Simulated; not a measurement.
## What DFT gives for ZnIn2S4

```
S Zn In
1.0
     0.00000    5.25937    5.25937
     5.25937    0.00000    5.25937
     5.25937    5.25937    0.00000
S Zn In
8 2 4
Direct
  0.38300 0.38300 0.38300
  0.39900 0.86700 0.86700
  0.38300 0.38300 0.85100
  0.86700 0.39900 0.86700
  0.85100 0.38300 0.38300
  0.86700 0.86700 0.86700
  0.38300 0.85100 0.38300
  0.86700 0.86700 0.39900
  0.50000 0.50000 0.50000
  0.75000 0.75000 0.75000
  0.12500 0.12500 0.12500
  0.62500 0.12500 0.12500
  0.12500 0.12500 0.62500
  0.12500 0.62500 0.12500
```

Level: PBE, no spin polarisation; 420 eV; 6×6×6 Γ-centred mesh; fermi-dirac occupations (width 0.1 eV); the program, fixed geometry.

Q: What is the formation energy?

A: -0.39 eV an atom against the elements' usual phases (free molecules for gases, crystals otherwise, with no correction for O₂ or N₂), so it is bound against them; other compounds may still compete. Relaxing would lower it.

Q: What does the stress say?

A: The pressure is 5.3 GPa (compression positive), so with the atoms held at these fractions the cell would first expand; the forces are large, so a full relaxation may end otherwise.

Q: What is the band gap?

A: The gap is 0.66 eV, indirect (the least direct gap found is 0.87 eV).

Q: Give the Bader charges.

A: Bader charges in e: Zn +0.91, In +1.28, S -0.87. In the mean In gives up most and S takes most.

Q: Where is the largest force?

A: The largest is on S2 (and as large on other atoms): 3.74 eV/Å, components (2.16, -2.16, -2.16). It makes 180° with the line to a nearest neighbour, Zn10 at 2.13 Å, pointing away from it.

Q: Which orbitals make up the band edges?

A: Within 0.7 eV of the edges, the states project mainly on S p (93 %) below the gap and on In s (43 %) and S p (38 %) above it.

Q: Describe some of the short contacts.

A: S–Zn at 2.13 Å: least valence density 0.68 e/Å³ and ELF 0.36 there. In–S at 2.72 Å: least valence density 0.31 e/Å³ and ELF 0.30 there. Both are smooth PAW fields, read partly inside the augmentation spheres.

Origin: a database entry at a rescaled volume. Caveats: forces this large suggest misplaced atoms in the database entry; atoms or cell far from equilibrium.

The run behind this (14 atoms in its input) took 3 min of wall time on one thread (processor not recorded). The program was a development build.
